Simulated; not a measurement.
## SrCoO3: single run

The command:

```bash
dft run input.yaml --threads 1 --pin off --max-ram 2560MiB --backend cpu --events-out ev --progress --plain --runs-dir out
```

input.yaml:

```yaml
crystal:
  lattice:
    - [3.89131527, 0.0, 0.0]
    - [0.0, 3.89131527, 0.0]
    - [0.0, 0.0, 3.89131527]
  atoms:
    - { symbol: Sr, position: [0.0, 0.0, 0.0] }
    - { symbol: Co, position: [0.5, 0.5, 0.5] }
    - { symbol: O, position: [0.5, 0.5, 0.0] }
    - { symbol: O, position: [0.0, 0.5, 0.5] }
    - { symbol: O, position: [0.5, 0.0, 0.5] }
  symmetry: { tolerance: 0.0003 }
kpoints:
  mp_grid: { grid: [5, 5, 5], shift: [0, 0, 0] }
magnetization:
  spin_polarized: false
scf:
  occupations: { method: fermi_dirac }
  mixing: { algorithm: anderson, beta: 0.9 }
hamiltonian:
  pseudopotentials: { kind: paw }
  xc: lda
basis:
  ecutwfc: 420
output:
  forces: true
  stress: true
  eigenvalues: true
  write_density: true
  write_potential: true
  elf: true
  volumetric_format: npy
```

Origin of the cell: a database entry, scaled a little.

The smearing width isn't typed, so it takes its default of 0.1 eV.

Output (shortened):

```
Pseudopotentials: kind: paw
Pseudopotential: Sr, paw, valence charge 10, recommended cutoff 420 eV (normal), Sr.paw
Pseudopotential: Co, paw, valence charge 17, recommended cutoff 420 eV (normal), Co.paw
Pseudopotential: O, paw, valence charge 6, recommended cutoff 420 eV (normal), O.paw
Functional definition: SPW92
  exchange = slater_x
  correlation = pw_c
Crystal: 5 atoms, lattice volume = 58.924 Å³
Basis set: ecut = 420 eV, 1189 PW (Γ)
Bands: 28, of which v1, the nominal top of the filled ones, is band 23 counted from 1 (22 counted from 0)
Symmetry: 48 space group operations
Space group: Pm-3m (ITA 221), of the structure as read, at distance tolerance 1.2e-3 Å
k-points: 10 of 125
[… 8 lines left out …]
Initial density: superposition of atomic densities (neutral atoms: chi_scale 0, normalization atom), corrected by the library's trained network
Functional: x = slater, c = lda
SCF iter   1: F=—  HF=-10173.855364 eV  Δρ=3.66e-2  dr2=7.47e-1
SCF iter   2: F=—  HF=-10174.744160 eV  Δρ=1.51e-1  dr2=9.75e0  defer=1  κ⁻¹=1.0e0(r=1)
SCF iter   3: F=—  HF=-10173.791441 eV  Δρ=7.29e-3  dr2=1.08e-2  defer=1  κ⁻¹=1.3e-2(r=2)
SCF iter   4: F=—  HF=-10173.790089 eV  Δρ=1.26e-2  dr2=7.08e-2  defer=1  κ⁻¹=6.8e-4(r=3)
SCF iter   5: F=—  HF=-10173.785406 eV  Δρ=4.29e-3  dr2=8.23e-3  defer=1  κ⁻¹=5.8e-5(r=4)
SCF iter   6: F=—  HF=-10173.785150 eV  Δρ=3.92e-3  dr2=6.87e-3  defer=1  κ⁻¹=9.8e-7(r=5)
SCF iter   7: F=—  HF=-10173.784910 eV  Δρ=2.59e-3  dr2=3.24e-3  defer=1  κ⁻¹=6.4e-8(r=6)
SCF iter   8: F=—  HF=-10173.784705 eV  Δρ=2.11e-4  dr2=2.22e-5  defer=1  κ⁻¹=1.1e-8(r=7)
SCF iter   9: F=—  HF=-10173.784716 eV  Δρ=1.04e-4  dr2=4.60e-6  defer=1  κ⁻¹=4.4e-9(r=7)
SCF iter  10: F=—  HF=-10173.784715 eV  Δρ=2.64e-5  dr2=3.25e-7  defer=1  κ⁻¹=3.0e-8(r=7)
SCF iter  11: F=-10173.784715 eV  HF=-10173.784715 eV  Δρ=7.42e-6  dr2=2.13e-8
SCF 1 converged in 11 iterations: F = -10173.784715 eV  dr2 = 2.13e-8
SCF converged after 11 iterations
Stability not checked: this state was not tested for a lower state beside it, because the mixer in use, unlike msr1, does not test its closes by its own steps (another_mixer; see scf.mixing.algorithm and scf.lower_state_search)
Free energy (F): -10173.784715 eV
Harris-Foulkes:  -10173.784715 eV  (|F-HF|=2.12e-8)
Internal energy: -10173.485523 eV  (E = F + TS)
E sigma→0 (E₀):  -10173.635119 eV
Entropy (-TS):   -0.299193 eV (-59.839 meV/atom)
Fermi energy:    9.206946 eV
--- Per-component energies (eV) ---
  E_band       = -436.000708
  E_kinetic    = 1207.782198
  E_local      = -5462.435480  (includes V_loc(G=0)·N_el)
  E_nonlocal   = 809.359236
  E_hartree    = 2138.637867
  E_xc         = -543.883427
  E_vxc        = -642.417473  (∫ρ·V_xc dr)
  E_paw        = -4480.961387  (= ΣΔE_a)
  E_vpaw       = -625.561533  (= ΣTr[D̂ρ^β])
  E_aug_tail   = 0.007489  (compensation charges beyond the density's cutoff)
  E_ewald      = -3842.995169
  E_core_change = 1.003150  (= ΣΔE_core)
  E_smearing   = -0.299193  (= −TS)
  Σ components = -10173.784715   (vs F -10173.784715, Δ=0.00e0)
--- Forces (eV/Å), atoms counted from 1 ---
  atom   1  Sr     0.000000     0.000000     0.000000
  atom   2  Co     0.000000     0.000000     0.000000
  atom   3  O      0.000000     0.000000    -0.000000
  atom   4  O      0.000000     0.000000     0.000000
  atom   5  O      0.000000    -0.000000     0.000000
  max |Σ_I F_I| component: 0.0 eV/Å
--- Stress (GPa, compression-positive) ---
      -19.828838      -0.000000       0.000000
       -0.000000     -19.828838       0.000000
        0.000000       0.000000     -19.828838
  P = ⅓ Tr σ = -19.8288 GPa (-198.288 kbar)
```

Caveats: no spin polarisation, so a magnetic state may lie lower; the k mesh is coarse if the cell is a metal.

The run took 2 s on 1 thread of Arm Neoverse V1, with other jobs on the host, peak memory 0.29 GiB, from the program's own first density.
